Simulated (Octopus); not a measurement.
# BiSe (Fm-3m) in Octopus: reference runs

Aim: a first look at BiSe with PBEsol, on the cell as given.

Everything below comes from runs of Octopus 16.4. Logs are shortened: lines on timing, memory, paths and dates and some standing lists are left out, and cuts for length are marked.

## 1. The structure

Symmetry: Fm-3m, No. 225, cubic system. Conventional cell: a = 5.990 Å, b = 5.990 Å, c = 5.990 Å, α = 90.00°, β = 90.00°, γ = 90.00°. Around Bi (site symmetry m-3m) lie 6 Se at 3.00 Å. Se (site symmetry m-3m) is surrounded by 6 Bi at 3.00 Å.

Measurements of this composition are mostly on another form, of space group No. 164.

## 2. Single point, PBEsol

Input file inp:

```
CalculationMode = gs
UnitsOutput = eV_Angstrom
PeriodicDimensions = 3
ExperimentalFeatures = yes
PseudopotentialSet = pseudodojo_pbesol
%LatticeParameters
 1*angstrom | 1*angstrom | 1*angstrom
%
%LatticeVectors
 0 | 2.995 | 2.995
 2.995 | 0 | 2.995
 2.995 | 2.995 | 0
%
%ReducedCoordinates
 "Bi" | 0 | 0 | 0
 "Se" | 0.5 | 0.5 | 0.5
%
%Spacing
 0.13236155*angstrom | 0.13236155*angstrom | 0.13236155*angstrom
%
DerivativesOrder = 8
%KPointsGrid
 8 | 8 | 8
%
KPointsUseSymmetries = yes
XCFunctional = gga_x_pbe_sol + gga_c_pbe_sol
SmearingFunction = fermi_dirac
Smearing = 0.05*eV
ExtraStates = 6
Eigensolver = chebyshev_filter
ConvRelDens = 3e-7
MaximumIter = 120
```

Potentials or basis: pseudodojo_pbesol (PseudoDojo 0.4, PBEsol).

Command:

```
$ OMP_NUM_THREADS=1 octopus > out.log
```

out.log:

```text
Running octopus

[... 13 lines left out ...]

Input: [AllElectronType = no]
Input: [PseudopotentialSet = pseudodojo_pbesol]
Reading Coordinates from ReducedCoordinates block

****************************** Species *******************************
  Species 'Bi'
    type             : pseudopotential
    file             : 'Bi.upf'
    file format      : UPF2
    valence charge   : 15.0
    atomic number    :  83
    form on file     : kleinman-bylander
    lmax             : 2
    llocal           : -1
    projectors per l : 2
    total projectors : 6
    application form : kleinman-bylander
    orbitals         :  9
    bound orbitals   :  9

  Species 'Se'
    type             : pseudopotential
    file             : 'Se.upf'
    file format      : UPF2
    valence charge   : 16.0
    atomic number    :  34
    form on file     : kleinman-bylander
    lmax             : 2
    llocal           : -1
    projectors per l : 2
    total projectors : 6
    application form : kleinman-bylander
    orbitals         :  9
    bound orbitals   :  9

**********************************************************************

***************************** Symmetries *****************************
Space group No.  225
International: Fm-3m
Schoenflies: Oh^5
Info: The system has    48 symmorphic symmetries that can be used.
  Index                Rotation matrix                      Fractional translations
    1 :     1   0   0     0   1   0     0   0   1      0.000000    0.000000    0.000000
    2 :    -1   0   0     0  -1   0     0   0  -1      0.000000    0.000000    0.000000
    3 :     1   0  -1     1   0   0     1  -1   0      0.000000    0.000000    0.000000
    4 :    -1   0   1    -1   0   0    -1   1   0      0.000000    0.000000    0.000000
    5 :     0   1  -1     1   0  -1     0   0  -1      0.000000    0.000000    0.000000
    6 :     0  -1   1    -1   0   1     0   0   1      0.000000    0.000000    0.000000
[... 40 lines left out ...]
   47 :     0   1  -1    -1   1   0     0   1   0      0.000000    0.000000    0.000000
   48 :     0  -1   1     1  -1   0     0  -1   0      0.000000    0.000000    0.000000
Info: The system also has     0 nonsymmorphic symmetries (not used for electrons).
**********************************************************************

Input: [CurvMethod = curv_affine]
Input: [DerivativesStencil = stencil_stargeneral]

****************************** Lattice *******************************
  Lattice Vectors [A]
    0.000000    2.995000    2.995000
    2.995000    0.000000    2.995000
    2.995000    2.995000    0.000000
  Cell volume =            53.7304 [A^3]
  Reciprocal-Lattice Vectors [A^-1]
   -1.048946    1.048946    1.048946
    1.048946   -1.048946    1.048946
    1.048946    1.048946   -1.048946
  Cell angles [degree]
    alpha =   60.000
    beta  =   60.000
    gamma =   60.000
**********************************************************************

Checking if the generated full k-point grid is symmetric

    29 k-points generated from parameters :
 ---------------------------------------------------
    n =    8    8    8

    s1  =  0.00  0.00  0.00

   index |      weight  |             coordinates              |
       1 |     0.001953 |    0.000000    0.000000    0.000000  |
       2 |     0.015625 |    0.125000    0.000000    0.000000  |
       3 |     0.011719 |    0.125000    0.125000    0.000000  |
       4 |     0.023438 |   -0.125000    0.125000    0.000000  |
       5 |     0.046875 |   -0.125000    0.125000    0.125000  |
       6 |     0.015625 |    0.250000    0.000000    0.000000  |
[... 21 lines left out ...]
      28 |     0.023438 |   -0.375000    0.500000    0.125000  |
      29 |     0.005859 |    0.500000    0.500000    0.000000  |

[... 48 lines left out ...]
Info: Pseudopotential for Bi
  Radii for localized parts:
    local part     =  1.2 A
    non-local part =  1.4 A
    orbitals       =  5.7 A

Info: Pseudopotential for Se
  Radii for localized parts:
    local part     =  1.3 A
    non-local part =  1.4 A
    orbitals       =  4.8 A

Input: [RelativisticCorrection = non_relativistic]
[... 11 lines left out ...]
      Block       2 contains       4 states:       5 -       8
      Block       3 contains       4 states:       9 -      12
      Block       4 contains       4 states:      13 -      16
      Block       5 contains       4 states:      17 -      20
      Block       6 contains       2 states:      21 -      22
Info: Ground-state allocation done.
Info: Could not find 'restart/gs' directory for restart.
[... 18 lines left out ...]
** Warning:
**   Cannot do LCAO for all states because there are not enough atomic orbitals.
**   Required: 22. Available: 18. 4 orbitals will be randomized.

Info: Unnormalized total charge =     31.006324
Info: Renormalized total charge =     31.000000

** Warning:
**   Symmetrization discrepancy ratio (scalar) =  5.54210E-06

Info: Setting up Hamiltonian.
Info: Performing initial LCAO calculation with     18 orbitals.
Info: Getting Hamiltonian matrix elements.

Eigenvalues [eV]
 #st  Spin   Eigenvalue      Occupation
#k =       1, k = (  0.000000,  0.000000,  0.000000)
   1   --   -43.294352       2.000000
   2   --   -43.294352       2.000000
   3   --   -43.285495       2.000000
   4   --   -43.284961       2.000000
   5   --   -43.284961       2.000000
   6   --   -17.040917       2.000000
[... 10 lines left out ...]
  17   --     8.857101       2.000000
  18   --     8.857505       2.000000
#k =       2, k = (  0.125000,  0.000000,  0.000000)
   1   --   -42.927962       2.000000
   2   --   -42.927018       2.000000
   3   --   -42.461487       2.000000
   4   --   -42.460150       2.000000
   5   --   -42.300705       2.000000
   6   --   -16.747951       2.000000
[... 10 lines left out ...]
  17   --     9.066530       2.000000
  18   --     9.169773       2.000000
[... 27 further k-points ...]
Fermi energy =    10.873292 eV
Generating random wavefunctions for states       19 and above
Orthogonalizing wavefunctions.
Info: Ground-state restart information will be written to 'restart/gs'.
Info: SCF using complex wavefunctions.
Info: Starting SCF iteration.

** Warning:
**   Symmetrization discrepancy ratio (scalar) =  4.30714E-03

*********************** SCF CYCLE ITER #    1 ************************
 etot  = -5.54276599E+03 abs_ev   =  1.83E+02 rel_ev   =  2.98E-01
 ediff =        2.04E+02 abs_dens =  9.02E-01 rel_dens =  2.91E-02
Matrix vector products: 725
Converged eigenvectors: 0

#  State  KPoint  Eigenvalue [eV]  Occupation    Error
      1      29      -43.296129    2.000000   ( 4.4E-04)
      1      28      -43.296115    2.000000   ( 4.7E-04)
      1      26      -43.296114    2.000000   ( 6.2E-04)
      1      25      -43.296108    2.000000   ( 2.5E-04)
      1      24      -43.296105    2.000000   ( 9.6E-04)
      1      21      -43.296100    2.000000   ( 5.6E-04)
      1      27      -43.296099    2.000000   ( 5.6E-04)
      1      23      -43.296095    2.000000   ( 5.3E-04)
[... 23 lines left out ...]
     22      28       19.108559    0.000000   ( 1.3E-01)
     22      22       19.162326    0.000000   ( 1.6E-01)
     22      27       19.171022    0.000000   ( 1.5E-01)
     22      15       19.183818    0.000000   ( 1.5E-01)
     22      23       19.366051    0.000000   ( 1.7E-01)
     22      29       19.435908    0.000000   ( 1.2E-01)
     22      20       20.268174    0.000000   ( 1.8E-01)
     22      18       20.922480    0.000000   ( 1.6E-01)

Density of states:

%---------------------------%-----------------------------------------
%---------------------------%-----------------------------------------
%---------------------------%-----------------------------------------
%---------------------------%-----------------------------------------
%---------------------------%-----------------------------------------
%---------------------------%-----------------------------------------
%---------------------------%-----------------------------------------
%---------------------------%-----------------------------------------
%---------------------------%------------%-------%------%-------------
%---------------------------%--------%%--%-----%%%%--%%%%%%%%-%%%%%%--
                                                     ^

Fermi energy =     5.861307 eV

**********************************************************************

*********************** SCF CYCLE ITER #    2 ************************
 etot  = -5.52380617E+03 abs_ev   =  5.10E+00 rel_ev   =  8.38E-03
 ediff =        6.97E-01 abs_dens =  3.65E-01 rel_dens =  1.18E-02
Matrix vector products: 725
Converged eigenvectors: 0
[... 175 lines left out ...]
*********************** SCF CYCLE ITER #   17 ************************
 etot  = -5.52530701E+03 abs_ev   =  2.19E-04 rel_ev   =  3.57E-07
 ediff =        1.10E-05 abs_dens =  1.17E-06 rel_dens =  3.76E-08
Matrix vector products: 725
Converged eigenvectors: 0

#  State  KPoint  Eigenvalue [eV]  Occupation    Error
      1      29      -42.716589    2.000000   ( 7.4E-08)
      1      24      -42.716581    2.000000   ( 7.3E-08)
      1      25      -42.716581    2.000000   ( 7.1E-08)
      1      22      -42.716576    2.000000   ( 7.3E-08)
      1      12      -42.716576    2.000000   ( 7.4E-08)
      1      26      -42.716575    2.000000   ( 7.4E-08)
      1       6      -42.716575    2.000000   ( 7.4E-08)
      1       2      -42.716575    2.000000   ( 5.0E-08)
[... 23 lines left out ...]
     21      27       16.573498    0.000000   ( 1.6E-02)
     22      26       16.670617    0.000000   ( 4.5E-02)
     22      24       16.746508    0.000000   ( 1.2E-02)
     22      23       16.861078    0.000000   ( 3.7E-02)
     22      25       16.995466    0.000000   ( 3.8E-02)
     22      27       17.281565    0.000000   ( 2.4E-02)
     22      29       17.429636    0.000000   ( 3.6E-02)
     22      28       17.981570    0.000000   ( 4.6E-02)

Density of states:

%----------------------------%----------------------------------------
%----------------------------%----------------------------------------
%----------------------------%----------------------------------------
%----------------------------%----------------------------------------
%----------------------------%----------------------------------------
%----------------------------%----------------------------------------
%----------------------------%----------------------------------------
%----------------------------%----------------------------------------
%----------------------------%--------------------%-------%------%----
%----------------------------%---------%%-%%-----%%%%%-%%%%%%%%-%%%%--
                                                       ^

Fermi energy =     5.724652 eV

**********************************************************************

Info: SCF converged in   17 iterations

** Warning:
**   Some of the states are not fully converged!

Info: Number of matrix-vector products:      12325
Info: Finished writing information to 'restart/gs'.

Octopus emitted 21 warnings.
```

Wall time 8.9 min (1 thread of Arm Neoverse V2, shared host); peak memory 1.1 GiB.

What came out:

```
Free energy            : -5525.3258 eV
Band gap on the k mesh : none (metal or under the smearing width)
```

Caveat: spin-orbit coupling is left out, which moves the levels of the heavy elements.
